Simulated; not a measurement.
NbIr3: stiffness from a series of strains

```
CELL_PARAMETERS angstrom
3.89000 0.00000 0.00000
0.00000 3.89000 0.00000
0.00000 0.00000 3.89000
ATOMIC_POSITIONS crystal
Nb 0.00000 0.00000 0.00000
Ir 0.00000 0.50000 0.50000
Ir 0.50000 0.00000 0.50000
Ir 0.50000 0.50000 0.00000
```

Atoms are numbered in the order listed.

The geometry is COD entry 1538111, unchecked; take it as a test cell.

No spin–orbit coupling, which matters for the heavy atoms here.

Theory: DFT, LDA, all-electron LAPW, scalar-relativistic.

Numerical set-up: a Γ-centred 9×9×9 k mesh, Fermi–Dirac smearing of 0.03 eV, basis error target 1 meV/atom, no spin polarisation.

The strain is applied along the Cartesian axes of the cell as listed (γ is the engineering shear, twice εxy = εyz = εzx). Fractional coordinates are held (clamped ions).

σ is the change of stress from the unstrained cell, whose pressure is -7.64 GPa (positive in compression); in σ tension is positive, so slopes are stress–strain coefficients at that pressure. In a metal the k mesh adds noise.

Only quantities that a quadratic follows smoothly over the whole series are listed; rougher ones are left out.

```csv
γ,σxy (GPa)
-0.0200,-5.13
-0.0100,-2.58
0.0000,0.00
0.0200,5.17
```

**Question.** Fit the series and read off the stiffness at zero strain.

**Answer.** Least-squares fits y = p0 + p1 x + p2 x² to the rows give σxy (GPa): p1 = 258, p2 = 59. So C44 (clamped ions) = 258 GPa.

**Question.** One run, at γ = 0.0100, is withheld. Predict its row.

**Answer.** The fits give 2.58; the run gave 2.58.

Run times: 5 timed runs behind this (inputs of 4 atoms) took 2.8 to 3.4 min of wall time each (median 3.2 min), on one thread of Arm Neoverse V2 or Intel Xeon Platinum 8259CL (Skylake/Cascade Lake). Launch command: `dft run input.yaml --threads 1 --pin off --max-ram 4096MiB --backend cpu --events-out ev --progress --plain --runs-dir out`. The hosts were shared, so the times are rough. The program was a development build.
